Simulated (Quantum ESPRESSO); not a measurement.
# TiPd (Pm-3m) in Quantum ESPRESSO: a series of runs

The runs below take TiPd through phonons, with PBE.

All numbers are computed with Quantum ESPRESSO 7.5; they aren't measurements. Logs are shortened: lines on timing, memory, paths and dates and some standing lists are left out, and cuts for length are marked.

### 1 The structure

The structure is cubic, space group Pm-3m (No. 221). The conventional cell has a = 3.180 Å, b = 3.180 Å, c = 3.180 Å, α = 90.00°, β = 90.00°, γ = 90.00°. Pd (site symmetry m-3m) is surrounded by 8 Ti at 2.75 Å. Ti (site symmetry m-3m) has 8 Pd at 2.75 Å as nearest neighbours.

### 2 Phonons, PBE

Contents of pw.in:

```
&CONTROL
  calculation = 'scf'
  prefix = 'pwscf'
  outdir = './tmp'
  pseudo_dir = './pseudo'
  tprnfor = .true.
  tstress = .true.
  disk_io = 'low'
/
&SYSTEM
  ibrav = 0
  nat = 2
  ntyp = 2
  ecutwfc = 45
  ecutrho = 360
  nbnd = 21
  occupations = 'smearing'
  smearing = 'mv'
  degauss = 0.01469973
/
&ELECTRONS
  conv_thr = 4d-10
  electron_maxstep = 120
  mixing_beta = 0.5
/
ATOMIC_SPECIES
Pd   106.4200 pd_pbe_v1.4.uspp.F.UPF
Ti    47.8670 ti_pbe_v1.4.uspp.F.UPF
CELL_PARAMETERS angstrom
   3.1800000000    0.0000000000    0.0000000000
   0.0000000000    3.1800000000    0.0000000000
   0.0000000000    0.0000000000    3.1800000000
ATOMIC_POSITIONS crystal
Pd     0.0000000000    0.0000000000    0.0000000000
Ti     0.5000000000    0.5000000000    0.5000000000
K_POINTS automatic
7 7 7 0 0 0
```

Contents of scf2.in:

```
&CONTROL
  calculation = 'scf'
  prefix = 'pwscf'
  outdir = './tmp'
  pseudo_dir = './pseudo'
  tprnfor = .true.
  tstress = .true.
  disk_io = 'low'
/
&SYSTEM
  ibrav = 0
  nat = 2
  ntyp = 2
  ecutwfc = 45
  ecutrho = 360
  nbnd = 21
  occupations = 'smearing'
  smearing = 'mv'
  degauss = 0.01469973
/
&ELECTRONS
  conv_thr = 1d-13
  electron_maxstep = 120
  mixing_beta = 0.5
  startingpot = 'file'
  startingwfc = 'file'
/
ATOMIC_SPECIES
Pd   106.4200 pd_pbe_v1.4.uspp.F.UPF
Ti    47.8670 ti_pbe_v1.4.uspp.F.UPF
CELL_PARAMETERS angstrom
   3.1800000000    0.0000000000    0.0000000000
   0.0000000000    3.1800000000    0.0000000000
   0.0000000000    0.0000000000    3.1800000000
ATOMIC_POSITIONS crystal
Pd     0.0000000000    0.0000000000    0.0000000000
Ti     0.5000000000    0.5000000000    0.5000000000
K_POINTS automatic
7 7 7 0 0 0
```

Contents of ph.in:

```
phonons of TiPd
&INPUTPH
  prefix = 'pwscf'
  outdir = './tmp'
  tr2_ph = 1d-18
  fildyn = 'dyn'
  niter_ph = 90
  alpha_mix(1) = 0.4
/
0.0000000000 0.0000000000 0.0000000000
```

Contents of dynmat.in:

```
&INPUT
  fildyn = 'dyn'
  asr = 'crystal'
  filout = 'dynmat.disp'
  fileig = 'dynmat.eig'
/
```

Potentials or basis: GBRV 1.5 PBE.

Started as:

```
OMP_NUM_THREADS=1 pw.x -in pw.in > pw.out
OMP_NUM_THREADS=1 pw.x -in scf2.in > scf2.out
OMP_NUM_THREADS=1 ph.x -in ph.in > ph.out
OMP_NUM_THREADS=1 dynmat.x -in dynmat.in > dynmat.out
```

pw.out:

```text
This program is part of the open-source Quantum ESPRESSO suite
     for quantum simulation of materials; please cite
[... 9 lines left out ...]
     --------------------
     sticks:   dense  smooth     PW     G-vecs:    dense   smooth      PW
     Sum        1041     517    161                25173     8829    1551

     Using Slab Decomposition

     bravais-lattice index     =            0
     lattice parameter (alat)  =       6.0093  a.u.
     unit-cell volume          =     217.0091 (a.u.)^3
     number of atoms/cell      =            2
     number of atomic types    =            2
     number of electrons       =        28.00
     number of Kohn-Sham states=           21
     kinetic-energy cutoff     =      45.0000  Ry
     charge density cutoff     =     360.0000  Ry
     scf convergence threshold =      4.0E-10
     mixing beta               =       0.5000
     number of iterations used =            8  plain     mixing
     Exchange-correlation=  SLA  PW   PBX  PBC
                           (   1   4   3   4   0   0   0)

     celldm(1)=   6.009329  celldm(2)=   0.000000  celldm(3)=   0.000000
     celldm(4)=   0.000000  celldm(5)=   0.000000  celldm(6)=   0.000000

     crystal axes: (cart. coord. in units of alat)
               a(1) = (   1.000000   0.000000   0.000000 )
               a(2) = (   0.000000   1.000000   0.000000 )
               a(3) = (   0.000000   0.000000   1.000000 )

     reciprocal axes: (cart. coord. in units 2 pi/alat)
               b(1) = (  1.000000  0.000000  0.000000 )
               b(2) = (  0.000000  1.000000  0.000000 )
               b(3) = (  0.000000  0.000000  1.000000 )

     PseudoPot. # 1 for Pd read from file:
     pd_pbe_v1.4.uspp.F.UPF
     Pseudo is Ultrasoft + core correction, Zval = 16.0
     Generated by new atomic code, or converted to UPF format
     Using radial grid of  887 points,  6 beta functions with:
                l(1) =   0
                l(2) =   0
                l(3) =   1
                l(4) =   1
                l(5) =   2
                l(6) =   2
     Q(r) pseudized with  8 coefficients,  rinner =    1.130   1.130   1.130
                                                       1.130   1.130

     PseudoPot. # 2 for Ti read from file:
     ti_pbe_v1.4.uspp.F.UPF
     Pseudo is Ultrasoft + core correction, Zval = 12.0
     Generated by new atomic code, or converted to UPF format
     Using radial grid of  851 points,  6 beta functions with:
                l(1) =   0
                l(2) =   0
                l(3) =   1
                l(4) =   1
                l(5) =   2
                l(6) =   2
     Q(r) pseudized with  6 coefficients,  rinner =    1.000   1.000   1.000
                                                       1.000   1.000

     atomic species   valence    mass     pseudopotential
     Pd               16.00   106.42000     Pd( 1.00)
     Ti               12.00    47.86700     Ti( 1.00)

     48 Sym. Ops., with inversion, found

   Cartesian axes

     site n.     atom                  positions (alat units)
         1        Pd     tau(   1) = (   0.0000000   0.0000000   0.0000000  )
         2        Ti     tau(   2) = (   0.5000000   0.5000000   0.5000000  )

     number of k points=    20  Marzari-Vanderbilt smearing, width (Ry)=  0.0147
                       cart. coord. in units 2pi/alat
        k(    1) = (   0.0000000   0.0000000   0.0000000), wk =   0.0058309
        k(    2) = (   0.0000000   0.0000000   0.1428571), wk =   0.0349854
        k(    3) = (   0.0000000   0.0000000   0.2857143), wk =   0.0349854
        k(    4) = (   0.0000000   0.0000000   0.4285714), wk =   0.0349854
        k(    5) = (   0.0000000   0.1428571   0.1428571), wk =   0.0699708
        k(    6) = (   0.0000000   0.1428571   0.2857143), wk =   0.1399417
[... 12 lines left out ...]
        k(   19) = (   0.2857143   0.4285714   0.4285714), wk =   0.1399417
        k(   20) = (   0.4285714   0.4285714   0.4285714), wk =   0.0466472

     Dense  grid:    25173 G-vectors     FFT dimensions: (  40,  40,  40)

     Smooth grid:     8829 G-vectors     FFT dimensions: (  25,  25,  25)

     Check: negative core charge=   -0.000008

     Initial potential from superposition of free atoms

     starting charge      26.4999, renormalised to      28.0000

     negative rho (up, down):  7.785E-02 0.000E+00
     Starting wfcs are   22 randomized atomic wfcs

     Self-consistent Calculation

     iteration #  1     ecut=    45.00 Ry     beta= 0.50
     Davidson diagonalization with overlap
     ethr =  1.00E-02,  avg # of iterations =  2.8

     negative rho (up, down):  7.030E-02 0.000E+00

     total energy              =    -301.51396078 Ry
     estimated scf accuracy    <      27.13845427 Ry

     iteration #  2     ecut=    45.00 Ry     beta= 0.50
     Davidson diagonalization with overlap
     ethr =  1.00E-02,  avg # of iterations =  3.2

     negative rho (up, down):  7.566E-02 0.000E+00

     total energy              =    -318.96001425 Ry
     estimated scf accuracy    <      27.92315177 Ry
[... 136 lines left out ...]
     iteration # 18     ecut=    45.00 Ry     beta= 0.50
     Davidson diagonalization with overlap
     ethr =  2.49E-12,  avg # of iterations =  1.9

     negative rho (up, down):  7.665E-02 0.000E+00

     total energy              =    -318.02401472 Ry
     estimated scf accuracy    <          4.2E-10 Ry

     iteration # 19     ecut=    45.00 Ry     beta= 0.50
     Davidson diagonalization with overlap
     ethr =  1.50E-12,  avg # of iterations =  1.0

     negative rho (up, down):  7.665E-02 0.000E+00

     End of self-consistent calculation

          k = 0.0000 0.0000 0.0000 (  1141 PWs)   bands (ev):

   -41.0934 -34.3593 -34.3593 -34.3593 -17.2477 -17.2477 -17.2477   9.1721
    11.3878  11.3878  13.4717  13.4717  13.4717  16.8981  16.8981  18.5530
    18.5530  18.5530  24.4652  24.4652  24.4652

          k = 0.0000 0.0000 0.1429 (  1109 PWs)   bands (ev):

   -41.0912 -34.3665 -34.3585 -34.3585 -17.2781 -17.2462 -17.2462   9.5355
    11.5215  11.5936  13.4115  13.4115  13.5379  16.6892  16.9666  18.1201
    18.1201  18.4489  22.9635  25.3519  25.3519

          k = 0.0000 0.0000 0.2857 (  1109 PWs)   bands (ev):

   -41.0864 -34.3828 -34.3568 -34.3568 -17.3460 -17.2430 -17.2430  10.5041
    11.8658  12.1190  13.2821  13.2821  13.6969  16.1752  16.9371  17.3684
    17.3684  18.2050  20.5919  27.4426  27.4426
[... 91 lines left out ...]
          k = 0.2857 0.4286 0.4286 (  1096 PWs)   bands (ev):

   -41.0596 -34.3940 -34.3939 -34.3779 -17.3694 -17.3691 -17.3170  11.8098
    12.3128  12.3143  12.8850  14.1458  14.7840  15.7292  15.9275  17.9974
    18.5616  20.8157  21.8392  23.6578  25.0843

          k = 0.4286 0.4286 0.4286 (  1082 PWs)   bands (ev):

   -41.0550 -34.3924 -34.3922 -34.3922 -17.3671 -17.3671 -17.3661  12.0477
    12.1711  12.1711  14.0604  14.0604  14.6001  15.3876  15.3876  18.5906
    18.5906  22.2991  23.7027  23.9142  23.9142

     the Fermi energy is    16.4573 ev

!    total energy              =    -318.02401472 Ry
     estimated scf accuracy    <          2.7E-12 Ry
     smearing contrib. (-TS)   =      -0.00038832 Ry
     internal energy E=F+TS    =    -318.02362640 Ry

     The total energy is F=E-TS. E is the sum of the following terms:
     one-electron contribution =     -90.95474107 Ry
     hartree contribution      =      62.39216790 Ry
     xc contribution           =     -49.35731021 Ry
     ewald contribution        =    -240.10374302 Ry

     convergence has been achieved in  19 iterations

     negative rho (up, down):  7.665E-02 0.000E+00

     Forces acting on atoms (cartesian axes, Ry/au):

     atom    1 type  1   force =     0.00000000    0.00000000    0.00000000
     atom    2 type  2   force =     0.00000000    0.00000000    0.00000000

     Total force =     0.000000     Total SCF correction =     0.000000

     Computing stress (Cartesian axis) and pressure

     negative rho (up, down):  7.665E-02 0.000E+00
          total   stress  (Ry/bohr**3)                   (kbar)     P=       -8.06
  -0.00005478   0.00000000   0.00000000           -8.06        0.00        0.00
   0.00000000  -0.00005478   0.00000000            0.00       -8.06        0.00
   0.00000000   0.00000000  -0.00005478            0.00        0.00       -8.06

=------------------------------------------------------------------------------=
   JOB DONE.
=------------------------------------------------------------------------------=
```

scf2.out:

```text
This program is part of the open-source Quantum ESPRESSO suite
     for quantum simulation of materials; please cite
[... 9 lines left out ...]
     --------------------
     sticks:   dense  smooth     PW     G-vecs:    dense   smooth      PW
     Sum        1041     517    161                25173     8829    1551
[... 287 lines left out ...]
  -0.00005478   0.00000000   0.00000000           -8.06        0.00        0.00
   0.00000000  -0.00005478   0.00000000            0.00       -8.06        0.00
   0.00000000   0.00000000  -0.00005478            0.00        0.00       -8.06

=------------------------------------------------------------------------------=
   JOB DONE.
=------------------------------------------------------------------------------=
```

ph.out:

```text
This program is part of the open-source Quantum ESPRESSO suite
     for quantum simulation of materials; please cite
         "P. Giannozzi et al., J. Phys.:Condens. Matter 21 395502 (2009);
         "P. Giannozzi et al., J. Phys.:Condens. Matter 29 465901 (2017);
         "P. Giannozzi et al., J. Chem. Phys. 152 154105 (2020);
     in publications or presentations arising from this work. More details at

     IMPORTANT: XC functional enforced from input :
[... 314 lines left out ...]
     freq (   4-   6) =        162.1  [cm-1]   --> T_1u G_15  G_4- I

     INITIALIZATION:

     DYNAMICAL MATRIX:

      Additional routines

=------------------------------------------------------------------------------=
   JOB DONE.
=------------------------------------------------------------------------------=
```

Wall time 2.4 min (1 thread of Arm Neoverse V1, shared host); peak memory 0.12 GiB.

What came out:

```yaml
Free_energy: -4326.9372 eV
Pressure_after_relaxing: -0.8 GPa
Band_gap_on_the_k_mesh: none (metal or under the smearing width)
Highest_phonon_frequency_at_Γ: 162 cm⁻¹
```

Phonon frequencies in cm⁻¹ (negative: imaginary):
| q point | frequencies |
| --- | --- |
| (0.000, 0.000, 0.000) | 1 1 1 162 162 162 |

Optical modes at Γ, degenerate ones joined:
```
cm⁻¹  components  symmetry  active in
 162           3       T1u         IR
```

Caveat: the mesh is thin for the phonons of a metal.

(Continued in part 2 of 3.)
